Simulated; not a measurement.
# NiPt: the effect of functional

The system is NiPt.

```
CELL_PARAMETERS angstrom
2.65462 0.00000 0.00000
0.00000 2.65462 0.00000
0.00000 0.00000 3.50527
ATOMIC_POSITIONS crystal
Pt 0.00000 0.00000 0.00000
Ni 0.50000 0.50000 0.50000
```

The cell comes from a database or a generator and needn't be the stable form of this composition.

The cell isn't the ideal one: volume scaled by 0.94.

Alike in all runs:

| Quantity | Value |
| --- | --- |
| Program | unnamed code |
| Task | single point |
| Potentials or basis | all-electron LAPW, scalar-relativistic |
| Cutoff | 306 eV (chosen from the basis error) |
| Basis error allowed | 0.001 eV/atom |
| k mesh | 10 × 10 × 8 |
| Occupations | fermi-dirac, width 0.05 eV |
| Spin | collinear spin, ferromagnetic start |
| Starting moments | [0.0, 1.0] μB |

```csv
functional,pressure (GPa),moment (μB)
LDA,2.7,0.56
PBEsol,?,?
r2SCAN,16.8,1.28
```

Task: What does the run with functional PBEsol give?

Result: Pressure 10.8 GPa; moment 0.97 μB.

Wall times with 2 atoms in the input: LDA single point, 72 s; PBEsol single point, 76 s; r2SCAN single point, 2.2 min. They ran on 2 threads of Arm Neoverse V1. This isn't a like-for-like benchmark. The hosts were shared, so the times are rough. The program was a development build.
